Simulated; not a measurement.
How fast does H move in SnP?

Computed with DFT PBE, scalar-relativistic, plane waves, PAW. (420 eV cutoff, 4×4×4 k-mesh, Gaussian smearing of 0.10 eV, no spin polarisation)

Host crystal, relaxed:

```xyz
2
Lattice="-1.9329 1.9329 3.0522 1.9329 -1.9329 3.0522 1.9329 1.9329 -3.0522" Properties=species:S:1:pos:R:3 pbc="T T T"
Sn    0.0000    0.0000   -0.0112
P     0.0000    0.0000    2.6239
```

In a supercell of 16 host sites, interstitial H hops to an equivalent place, moving 3.87 Å. Climbing-image nudged elastic band at fixed cell; the order of the saddle wasn't checked, and the small cell leaves errors of about a tenth of an eV. Zero-point motion and tunnelling, which matter for H, are left out.

A cell with an odd number of electrons and no spin polarisation is a metal by construction and may be lower with spin.

| image | path (Å) | E − E(0) (eV) |
| --- | --- | --- |
| 0 | 0.00 | 0.000 |
| 1 | 0.80 | 0.187 |
| 2 | 1.60 | 0.541 |
| 3 | 2.39 | 0.719 |
| 4 | 3.19 | 0.540 |
| 5 | 3.99 | 0.189 |
| 6 | 4.79 | 0.000 |

Problem. What are the barriers forward and back, and what attempt frequency does the shape suggest?

Solution. Forward 0.72 eV, back 0.72 eV, the ends being level. For a sinusoidal profile E_b sin²(πx/l), with the H atom alone moving, ν = (1/l)√(E_b/2m) = 1.5×10¹³ s⁻¹, within an order of magnitude of the customary 10¹³ s⁻¹; a true prefactor needs the vibrations at the minimum and at the saddle.

Problem. With ν = 10¹³ s⁻¹, give the forward jump rate along this one path, the wait 1/k for that jump, the diffusivity D ≈ l²k and the distance √(Dt) covered in an hour at 300, 600 and 1000 K, taking the host as solid throughout.

Solution. k = ν exp(−E_b/k_BT):
```csv
T (K),k (1/s),wait (s),D (cm²/s),√(Dt) in 1 h (nm)
300,8.4,0.12,1.2×10⁻¹⁴,67
600,9.1×10⁶,1.1×10⁻⁷,1.4×10⁻⁸,7.0×10⁴
1000,2.4×10⁹,4.2×10⁻¹⁰,3.6×10⁻⁶,1.1×10⁶
```

D = l²k holds for six equivalent jumps in three dimensions (z l²k/6) and is a scale otherwise. Long-range transport needs a connected net of such jumps, and traps slow it. D is that of an interstitial already there. An error of 0.1 eV in the barrier changes k by a factor of 48 at 300 K and 3.2 at 1000 K.

Cost: 1 run of about 47 core-minutes, on Intel Xeon Platinum 8488C (Sapphire Rapids) (shared hosts).